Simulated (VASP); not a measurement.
## LiAg: relaxation of cell and atoms with PBE

Crystal: LiAg.

```
Li Ag
1.0
     3.12274    0.00000    0.00000
     0.00000    3.12274    0.00000
     0.00000    0.00000    3.12274
Li Ag
1 1
Direct
  0.50000 0.50000 0.50000
  0.00000 0.00000 0.00000
```

The cell comes from a database or a generator and needn't be the stable form of this composition.

```
Program                : VASP 6.6.1
Task                   : relaxation of cell and atoms
Functional             : PBE
Potentials or basis    : VASP PAW PBE potentials, release 64 (Li_sv, Ag)
Cutoff                 : 600 eV
k mesh                 : 6 × 6 × 6
Occupations            : gaussian, width 0.1 eV
Spin                   : no spin polarisation
Dipole correction      : no
Further INCAR settings : ALGO = Normal; EDIFF = 1e-07; IBRION = 2; EDIFFG = -0.04; NSW = 60; ISIF = 3
```

| Item | Value |
| --- | --- |
| Relaxed volume | 16.25 Å³/atom |
| Relaxed cell | a = 3.191 Å, b = 3.191 Å, c = 3.191 Å, α = 90.00°, β = 90.00°, γ = 90.00° |
| Space group after relaxing (to 0.05 Å) | Pm-3m (No. 221) |
| Energy gained by relaxing | 9.0 meV/atom |
| Ionic steps | 3 |
| Pressure after relaxing | -0.1 GPa |
| Band gap on the k mesh | none (metal or under the smearing width) |

Step by step:
```
step  energy change (eV)  largest force (eV/Å)  pressure (GPa)  volume (Å³)
   1              0.0000                0.0000            3.05        30.45
   2             -0.0159                0.0000            0.95        31.75
   3             -0.0179                0.0000           -0.06        32.50
```

Final structure:
```xyz
2
Lattice="3.1911 0.0000 0.0000 0.0000 3.1911 0.0000 0.0000 0.0000 3.1911" Properties=species:S:1:pos:R:3 pbc="T T T"
Li    1.5956    1.5956    1.5956
Ag    0.0000    0.0000    0.0000
```

Levels at points of the mesh, in eV from the Fermi level:
```
           k point  band 5  band 6  band 7  band 8  band 9  band 10
(0.00, 0.00, 0.00)   -3.60   -3.60   -3.60    7.03    7.03     7.03
(0.50, 0.00, 0.00)   -4.11   -3.56   -1.38   -1.03   11.50    11.50
(0.50, 0.50, 0.00)   -3.99   -3.15    0.43    0.43    2.59     6.79
(0.50, 0.50, 0.50)   -3.13   -3.13    4.59    4.59    4.59     6.41
```

It took 22 s on 1 thread of AMD EPYC 7R13 Processor (Zen 3), on a shared host, peak memory 0.14 GiB.

Caveat: the cutoff is under 1.25 times the usual one of these potentials, so pressure, stress and relaxed cells hold a basis-set (Pulay) error.
